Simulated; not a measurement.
# SiRu (P2_13): equation of state, part 2 of 2

The steps go on from the part before.

### Step 5. Single point, PBEsol, 13.05 Å³/atom

input.yaml reads:

```yaml
crystal:
  lattice:
    - [4.70859538, 0.0, 0.0]
    - [0.0, 4.70859538, 0.0]
    - [0.0, 0.0, 4.70859538]
  atoms:
    - { symbol: Ru, position: [0.12940551, 0.12940551, 0.12940551] }
    - { symbol: Ru, position: [0.37059449, 0.87059449, 0.62940551] }
    - { symbol: Ru, position: [0.62940551, 0.37059449, 0.87059449] }
    - { symbol: Ru, position: [0.87059449, 0.62940551, 0.37059449] }
    - { symbol: Si, position: [0.83757773, 0.83757773, 0.83757773] }
    - { symbol: Si, position: [0.66242227, 0.16242227, 0.33757773] }
    - { symbol: Si, position: [0.33757773, 0.66242227, 0.16242227] }
    - { symbol: Si, position: [0.16242227, 0.33757773, 0.66242227] }
hamiltonian:
  xc: pbesol
  pseudopotentials: { kind: paw }
kpoints:
  mp_grid: { grid: [6, 6, 6] }
scf:
  occupations: { method: fermi_dirac, width: 0.05 }
output:
  forces: true
  stress: true
  eigenvalues: true
```

Run with:

```bash
dft run input.yaml --threads 4 --pin off --max-ram 11264MiB --backend cpu --events-out ev --progress --plain --runs-dir out
```

Run time: 1.3 s. Hardware: 4 threads of Intel Xeon 6975P-C (Granite Rapids), shared host; peak memory 0.48 GiB.

The run converged. Its results:

| Property | Result |
| --- | --- |
| Free energy | -25757.6164 eV |
| Pressure | -2.4 GPa |
| Largest force | 0.046 eV/Å |
| Band gap on the k mesh | 0.27 eV, indirect (least direct gap 0.33 eV) |

Caveat: the PAW data sets come from PBE, with cores solved anew for the run's functional, which leaves a small shift of forces and pressure.

### Step 6. Single point, PBEsol, 13.31 Å³/atom (volume scaled by 1.02)

input.yaml: that of step 5 with these lines changed.

```diff
@@ -2,5 +2,5 @@
   lattice:
-    - [4.70859538, 0.0, 0.0]
-    - [0.0, 4.70859538, 0.0]
-    - [0.0, 0.0, 4.70859538]
+    - [4.7397790396, 0.0, 0.0]
+    - [0.0, 4.7397790396, 0.0]
+    - [0.0, 0.0, 4.7397790396]
   atoms:
```

Potentials or basis: built-in PAW.

Run with:

```bash
dft run input.yaml --threads 4 --pin off --max-ram 11264MiB --backend cpu --events-out ev --progress --plain --runs-dir out
```

Wall time 1.3 s (4 threads of Intel Xeon 6975P-C (Granite Rapids), shared host); peak memory 0.47 GiB.

It converged, with:

```
Free energy            : -25757.5530 eV
Pressure               : -7.2 GPa
Largest force          : 0.084 eV/Å
Band gap on the k mesh : 0.26 eV, indirect (least direct gap 0.32 eV)
```

Caveat: the PAW data sets come from PBE, with cores solved anew for the run's functional, which leaves a small shift of forces and pressure.

### Step 7. Single point, PBEsol, 13.57 Å³/atom (volume scaled by 1.04)

input.yaml: that of step 6 with these lines changed.

```diff
@@ -2,5 +2,5 @@
   lattice:
-    - [4.7397790396, 0.0, 0.0]
-    - [0.0, 4.7397790396, 0.0]
-    - [0.0, 0.0, 4.7397790396]
+    - [4.770557688, 0.0, 0.0]
+    - [0.0, 4.770557688, 0.0]
+    - [0.0, 0.0, 4.770557688]
   atoms:
```

Potentials or basis: built-in PAW.

Run with:

```bash
dft run input.yaml --threads 4 --pin off --max-ram 11264MiB --backend cpu --events-out ev --progress --plain --runs-dir out
```

Log:

```text
Warning: RAYON_NUM_THREADS=4 ignored (pool sized by the plan → 4); use --threads N
Engine: dft, x86_64-unknown-linux-gnu
Pseudopotentials: kind: paw
Pseudopotential: Ru, paw, valence charge 16, recommended cutoff 420 eV (normal), Ru.paw
Pseudopotential: Si, paw, valence charge 4, recommended cutoff 420 eV (normal), Si.paw
Functional definition: PBEsol
  exchange = pbesol_x
  correlation = pbesol_c
Crystal: 8 atoms, lattice volume = 108.569 Å³
Basis set: ecut = 420 eV, 2103 PW (Γ), exchange–correlation on 64×64×64 points (8 copies of the dense FFT grid, shifted against one another)
Bands: 48, of which v1, the nominal top of the filled ones, is band 40 counted from 1 (39 counted from 0)
Symmetry: 12 space group operations
Space group: P213 (ITA 198), of the structure as read, at distance tolerance 4.8e-5 Å
k-points: 24 of 216 (time reversal used)
Non-local potential: Ru, projectors of the file, l = 0: 3, l = 1: 2, l = 2: 2, l = 3: 1
Non-local potential: Si, projectors of the file, l = 0: 2, l = 1: 2, l = 2: 2
PAW form: soft (Blöchl's): semilocal exchange-correlation on the pseudo side does not see the compensation charge
PAW frozen core: Ru, regenerated for the run's functional, and the local potential with it (the file was generated under x = pbe(κ = 0.804, μ = 0.2195149727645171), c = pbe(β = 0.06672455060314922))
PAW frozen core: Si, regenerated for the run's functional, and the local potential with it (the file was generated under x = pbe(κ = 0.804, μ = 0.2195149727645171), c = pbe(β = 0.06672455060314922))
PAW one-centre angular grid: Ru, 590 points (default); XC on 64 Gauss nodes
PAW one-centre angular grid: Si, 110 points (default); XC on 64 Gauss nodes
Initial density: superposition of atomic densities (neutral atoms: chi_scale 0, normalization atom), corrected by the library's trained network
Initial wavefunctions: pseudopotential atomic-orbital guess
Functional: x = pbesol(κ = 0.804, μ = 0.12345679012345678), c = pbesol(β = 0.046)
SCF iter   1: F=—  HF=-25757.452214 eV  |F-HF|=—  |Δ(HF+E_count)|=         —  Δρ=1.17e-2  dr2=9.85e-2  ethr=1.77e-3  ⟨swp⟩=6.2  Hψ=4324  notcnv=0
preconditioner: auto → Resta (q_TF=auto, 2.593 Å⁻¹)  ε∞=15.5  [insulator: Δε(μ)=0.297 eV  Ē_g=6.490 eV  σ=0.050 eV  W_gap=0.90  n_scr=26 (ndim 8)  ℏωp=24.7 eV  f_vac=0.000  D(μ)=0.73/eV (n_scr^D=0)  ε∞_Penn≈15.5]
SCF iter   2: F=—  HF=-25757.434144 eV  |F-HF|=—  |Δ(HF+E_count)|=   1.81e-2  Δρ=5.25e-3  dr2=1.65e-2  ethr=1.23e-4  ⟨swp⟩=2.3  Hψ=1628  notcnv=0  defer=30
SCF iter   3: F=—  HF=-25757.430874 eV  |F-HF|=—  |Δ(HF+E_count)|=   3.27e-3  Δρ=8.51e-4  dr2=4.73e-4  ethr=2.06e-5  ⟨swp⟩=2.0  Hψ=1561  notcnv=0  defer=30
SCF iter   4: F=—  HF=-25757.430842 eV  |F-HF|=—  |Δ(HF+E_count)|=   3.19e-5  Δρ=1.23e-4  dr2=1.67e-5  ethr=5.92e-7  ⟨swp⟩=2.1  Hψ=2014  notcnv=0  defer=30
SCF iter   5: F=—  HF=-25757.430943 eV  |F-HF|=—  |Δ(HF+E_count)|=   1.01e-4  Δρ=2.68e-5  dr2=6.14e-7  ethr=2.09e-8  ⟨swp⟩=2.2  Hψ=1866  notcnv=0  defer=30
SCF iter   6: F=-25757.430943 eV  HF=-25757.430943 eV  |F-HF|=2.98e-8  |Δ(HF+E_count)|=   1.36e-7  Δρ=7.93e-6  dr2=5.81e-8  ethr=1.25e-10  ⟨swp⟩=8.3  Hψ=4945  notcnv=0
SCF 1 converged in 6 iterations: F = -25757.430943 eV  dr2 = 5.81e-8
SCF converged after 6 iterations
Free energy (F): -25757.430943 eV
Harris-Foulkes:  -25757.430943 eV  (|F-HF|=2.98e-8)
Internal energy: -25757.419482 eV  (E = F + TS)
E sigma→0 (E₀):  -25757.425213 eV
Entropy (-TS):   -0.011461 eV (-1.433 meV/atom)
Fermi energy:    17.247428 eV
--- Per-component energies (eV) ---
  E_band       = -423.684350
  E_kinetic    = 2234.030066
  E_local      = -7161.373278  (includes V_loc(G=0)·N_el)
  E_nonlocal   = 1480.200121
  E_hartree    = 2538.222380
  E_xc         = -983.651230
  E_vxc        = -1151.471509  (∫ρ·V_xc dr)
  E_paw        = -15594.706540  (= ΣΔE_a)
  E_vpaw       = -901.496333  (= ΣTr[D̂ρ^β])
  E_aug_tail   = -0.000759  (compensation charges beyond the density's cutoff)
  E_ewald      = -8271.279669
  E_core_change = 1.139427  (= ΣΔE_core)
  E_smearing   = -0.011461  (= −TS)
  E_closure    = 0.000000  (closes the sum)
  Σ components = -25757.430943   (vs F -25757.430943, Δ=0.00e0)
--- Forces (eV/Å), atoms counted from 1 ---
  atom   1  Ru    -0.11771371    -0.11771371    -0.11771371
  atom   2  Ru     0.11771371     0.11771371    -0.11771371
  atom   3  Ru    -0.11771371     0.11771371     0.11771371
  atom   4  Ru     0.11771371    -0.11771371     0.11771371
  atom   5  Si    -0.06058311    -0.06058311    -0.06058311
  atom   6  Si     0.06058311     0.06058311    -0.06058311
  atom   7  Si    -0.06058311     0.06058311     0.06058311
  atom   8  Si     0.06058311    -0.06058311     0.06058311
  max |Σ_I F_I| component: 2.01e-16 eV/Å
--- Stress (GPa, compression-positive) ---
      -11.446636       0.000000      -0.000000
        0.000000     -11.446636       0.000000
       -0.000000       0.000000     -11.446636
  P = ⅓ Tr σ = -11.4466 GPa (-114.466 kbar)
--- Band table (eV; the first three rows and the last of 24) ---
  k-point 0: bands = ["-55.3718", "-55.3298", "-55.3298", "-55.3298", "-25.6184", "-25.6184", "-25.6184", "-25.4636", "-25.4336", "-25.4336", "-25.4336", "-25.2959", "-25.2959", "-25.2413", "-25.2413", "-25.2413", "4.9975", "9.0400", "9.0400", "9.0400", "11.9816", "11.9816", "11.9816", "12.8055", "12.8698", "12.8698", "12.8698", "13.6376", "13.6376", "13.6376", "13.6547", "13.6547", "14.8878", "14.8878", "14.8878", "16.7106", "16.7106", "16.7106", "16.8954", "16.8954", "18.1358", "18.1358", "18.1358", "20.1822", "20.1822", "20.1822", "21.4842", "21.4842"]
  k-point 1: bands = ["-55.3696", "-55.3366", "-55.3291", "-55.3258", "-25.6367", "-25.6222", "-25.5909", "-25.4720", "-25.4603", "-25.4415", "-25.3966", "-25.2941", "-25.2868", "-25.2483", "-25.2483", "-25.2382", "5.1893", "8.3891", "9.0806", "9.5114", "11.3054", "12.1332", "12.4408", "12.4946", "12.5448", "12.9596", "13.4602", "13.5357", "13.5881", "13.6915", "13.7894", "13.7923", "14.6275", "14.9696", "15.1758", "16.2940", "16.3686", "16.7869", "16.8885", "17.1367", "17.7521", "18.0104", "18.6448", "19.8675", "20.1060", "20.3472", "21.0281", "21.5050"]
  k-point 2: bands = ["-55.3637", "-55.3455", "-55.3274", "-55.3246", "-25.6437", "-25.6314", "-25.5582", "-25.4947", "-25.4725", "-25.4570", "-25.3552", "-25.2942", "-25.2681", "-25.2636", "-25.2573", "-25.2411", "5.7403", "7.5260", "9.2140", "9.6733", "11.0030", "11.8943", "12.4362", "12.5368", "12.7731", "13.0025", "13.4578", "13.6081", "13.7110", "13.7411", "14.0673", "14.1782", "14.6616", "14.9069", "15.1713", "15.5842", "16.2277", "16.5525", "16.9251", "17.0973", "17.5220", "17.7068", "19.1259", "19.6794", "19.8260", "20.3129", "20.9225", "21.6609"]
  k-point 23: bands = ["-55.3403", "-55.3403", "-55.3403", "-55.3403", "-25.5989", "-25.5989", "-25.5989", "-25.5989", "-25.3994", "-25.3994", "-25.3994", "-25.3994", "-25.2372", "-25.2372", "-25.2372", "-25.2372", "8.3693", "8.3693", "8.3693", "8.3693", "11.1664", "11.1664", "11.1664", "11.1664", "13.2984", "13.2984", "13.2984", "13.2984", "13.4254", "13.4254", "13.4254", "13.4254", "15.7820", "15.7820", "15.7820", "15.7820", "16.1694", "16.1694", "16.1694", "16.1694", "17.8321", "17.8321", "17.8321", "17.8321", "21.2796", "21.2796", "21.2796", "21.2796"]
```

It took 1.3 s on 4 threads of Intel Xeon 6975P-C (Granite Rapids), shared host; peak memory 0.48 GiB.

What came out:

```yaml
Free_energy: -25757.4309 eV
Pressure: -11.4 GPa
Largest_force: 0.204 eV/Å
Band_gap_on_the_k_mesh: 0.26 eV, indirect (least direct gap 0.31 eV)
```

Caveat: the PAW data sets come from PBE, with cores solved anew for the run's functional, which leaves a small shift of forces and pressure.

### Step 8. Single point, PBEsol, 13.83 Å³/atom (volume scaled by 1.06)

input.yaml: that of step 7 with these lines changed.

```diff
@@ -2,5 +2,5 @@
   lattice:
-    - [4.770557688, 0.0, 0.0]
-    - [0.0, 4.770557688, 0.0]
-    - [0.0, 0.0, 4.770557688]
+    - [4.800944225, 0.0, 0.0]
+    - [0.0, 4.800944225, 0.0]
+    - [0.0, 0.0, 4.800944225]
   atoms:
```

Run with:

```bash
dft run input.yaml --threads 4 --pin off --max-ram 11264MiB --backend cpu --events-out ev --progress --plain --runs-dir out
```

It took 1.5 s on 4 threads of Intel Xeon 6975P-C (Granite Rapids), shared host; peak memory 0.46 GiB.

Results (log left out):

| Quantity | Value |
| --- | --- |
| Free energy | -25757.2566 eV |
| Pressure | -15.2 GPa |
| Largest force | 0.315 eV/Å |
| Band gap on the k mesh | 0.25 eV, indirect (least direct gap 0.31 eV) |

Caveat: the PAW data sets come from PBE, with cores solved anew for the run's functional, which leaves a small shift of forces and pressure.

### Step 9. Equation of state, PBEsol

Potentials or basis: built-in PAW.

No new run: the results of the series are fitted here.

Results:

```
Equilibrium volume                        : 12.93 Å³/atom
Bulk modulus at fixed shape and positions : 263 GPa
Pressure derivative of the bulk modulus   : 4.6
```

Energy against volume, from the lowest point:
```
volume (Å³/atom)  energy (meV/atom)
          12.266              29.48
          12.527               9.75
          12.788               0.28
          13.049               0.00
          13.310               7.93
          13.571              23.18
          13.832              44.97
```

Caveat: the cell was scaled at fixed shape and fractional positions, which overstates the stiffness of a crystal with free parameters, most of all of layers and chains.
